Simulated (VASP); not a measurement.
CuCl2: single point with PBE

Crystal: CuCl2.

```xyz
3
Lattice="-2.2549 2.2549 6.8599 2.2549 -2.2549 6.8599 2.2549 2.2549 -6.8599" Properties=species:S:1:pos:R:3 pbc="T T T"
Cu    0.0000    0.0000    0.0000
Cl    2.2549    0.0000    0.0000
Cl    0.0000    2.2549    0.0000
```

Measurements of this composition are mostly on another form, of space group No. 12.

```json
{"Program": "VASP 6.6.1", "Task": "single point", "Functional": "PBE", "Potentials or basis": "VASP PAW PBE potentials, release 64 (Cu_GW, Cl_GW)", "Cutoff": "550 eV", "k mesh": "8 × 8 × 8", "Occupations": "gaussian, width 0.1 eV", "Spin": "no spin polarisation"}
```

```json
{
  "Pressure": "0.2 GPa",
  "Band gap on the k mesh": "none (metal or under the smearing width)"
}
```

Stress tensor (GPa, compression positive):
```
 0.34  0.00  0.00
 0.00  0.34  0.00
 0.00  0.00 -0.16
```

Levels at points of the mesh, in eV from the Fermi level:
| k point | band 11 | band 12 | band 13 | band 14 | band 15 | band 16 |
| --- | --- | --- | --- | --- | --- | --- |
| (0.00, 0.00, 0.00) | -0.97 | -0.66 | -0.66 | 3.21 | 5.76 | 7.94 |
| (0.50, 0.00, 0.00) | -0.53 | -0.41 | -0.32 | 6.47 | 6.54 | 8.04 |
| (0.50, 0.50, 0.00) | -0.30 | 0.22 | 1.97 | 5.36 | 8.24 | 8.38 |
| (0.50, 0.50, 0.50) | -0.97 | -0.66 | -0.66 | 3.28 | 6.08 | 7.32 |

It took 5 min on 1 thread of AMD EPYC 9R45 (Zen 5), with other jobs on the host, peak memory 0.57 GiB.

Caveat: an odd number of electrons without spin polarisation forces a metal; a magnetic or distorted state may lie lower; the run has no spin polarisation; semilocal functionals often make such compounds metallic where correlation or magnetic order opens a gap, which also shifts bond lengths. With open d or f shells a metallic result of PBE can be an artefact of self-interaction; +U or a hybrid may open a gap.
